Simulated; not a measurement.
## Two inputs for SrZrS3

This input was run with an electronic-structure code:

```yaml
crystal:
  lattice:
    - [7.15875562, 0.0, 0.0]
    - [0.0, 9.80481376, 0.0]
    - [0.0, 0.0, 6.76185335]
  atoms:
    - { symbol: Sr, position: [0.07998198, 0.25, 0.47501398] }
    - { symbol: Sr, position: [0.42001802, 0.75, 0.97501398] }
    - { symbol: Sr, position: [0.57998198, 0.25, 0.02498602] }
    - { symbol: Sr, position: [0.92001802, 0.75, 0.52498602] }
    - { symbol: Zr, position: [0.0, 0.0, 0.0] }
    - { symbol: Zr, position: [0.5, 0.0, 0.5] }
    - { symbol: Zr, position: [0.5, 0.5, 0.5] }
    - { symbol: Zr, position: [0.0, 0.5, 0.0] }
    - { symbol: S, position: [0.51979829, 0.75, 0.40192965] }
    - { symbol: S, position: [0.98020171, 0.25, 0.90192965] }
    - { symbol: S, position: [0.01979829, 0.75, 0.09807035] }
    - { symbol: S, position: [0.48020171, 0.25, 0.59807035] }
    - { symbol: S, position: [0.30307828, 0.05029966, 0.19226778] }
    - { symbol: S, position: [0.19692172, 0.94970034, 0.69226778] }
    - { symbol: S, position: [0.80307828, 0.44970034, 0.30773222] }
    - { symbol: S, position: [0.69692172, 0.55029966, 0.80773222] }
    - { symbol: S, position: [0.30307828, 0.44970034, 0.19226778] }
    - { symbol: S, position: [0.19692172, 0.55029966, 0.69226778] }
    - { symbol: S, position: [0.80307828, 0.05029966, 0.30773222] }
    - { symbol: S, position: [0.69692172, 0.94970034, 0.80773222] }
kpoints:
  mp_grid: { grid: [2, 2, 2] }
scf:
  occupations: { method: fermi_dirac, width: 0.02 }
  initial_density: { chi_scale: 0.3 }
hamiltonian:
  xc: pbe
  pseudopotentials: { kind: paw }
output:
  forces: true
  stress: true
  populations: true
  efg:
    quadrupole_moments_barn: { Sr: 0.305, Zr: -0.176, S: -0.0694 }
    contact_densities: true
```

It converged. Of its output the block on the nuclei alone is shown, without the SCF iterations, energies, forces and stress (one atom of each set):

```
--- PAW observables at the nuclei: V_zz in 10²¹ V/m², potentials from the cell's mean, atoms counted from 1 ---
  atom   1  Sr V_zz =    -2.990031   η = 0.0665   by run symmetry: allowed   C_q = -22.0511 MHz
            electrostatic potential = -5508.488862 V   contact ρ = 401063.949926 e/Å³
  atom   5  Zr V_zz =    +2.139972   η = 0.4469   by run symmetry: allowed   C_q = -9.1070 MHz
            electrostatic potential = -5920.271301 V   contact ρ = 490523.952545 e/Å³
  atom   9  S  V_zz =    +1.510994   η = 0.5644   by run symmetry: allowed   C_q = -2.5356 MHz
            electrostatic potential = -1634.757128 V   contact ρ = 19765.371824 e/Å³
  atom  13  S  V_zz =    -2.447819   η = 0.5481   by run symmetry: allowed   C_q = +4.1076 MHz
            electrostatic potential = -1634.727056 V   contact ρ = 19765.358731 e/Å³
```

(1) Can these gradients be trusted, and how do they compare with a run on standard settings?

## Answers

(1) Not as converged values. Against the standard input the change is `kpoints.mp_grid.grid`: [4, 3, 4] → [2, 2, 2]; `scf.initial_density.chi_scale`: not typed → 0.3. A site carries the number of its first atom; V_zz in 10²¹ V/m².

```json
{"site": "Sr", "V_zz standard": "-2.95", "η standard": "0.05", "V_zz here": "-2.99", "η here": "0.07"}
{"site": "Zr", "V_zz standard": "2.01", "η standard": "0.47", "V_zz here": "2.14", "η here": "0.45"}
{"site": "S9", "V_zz standard": "1.60", "η standard": "0.55", "V_zz here": "1.51", "η here": "0.56"}
{"site": "S13", "V_zz standard": "-2.48", "η standard": "0.49", "V_zz here": "-2.45", "η here": "0.55"}
```

The largest change of V_zz is on Zr, from 2.01 to 2.14. The whole tensor moves most on S13, by 0.39 along its most changed direction. In per cent, |V_zz| changes by +1 on Sr, +6 on Zr, -5 to -1 on S (all sites that start above 0.5). SCF iterations: 6 and 10. In the changed run the k-mesh is coarser than the standard one, so its values aren't converged ones.

On the reference run: Without spin–orbit coupling (the program notes it for Sr and Zr) the gradients can shift by some per cent, and by up to a factor of two, as the program warns.

Run times: of two timed runs behind this (inputs of 20 atoms), the shorter took 43 s of wall time and the longer 88 s, on one thread of Arm Neoverse V2. Launch command: `dft run input.yaml --threads 1 --pin off --max-ram 2560MiB --backend cpu --events-out ev --progress --plain --runs-dir out`. The hosts were shared, and the program was a development build.
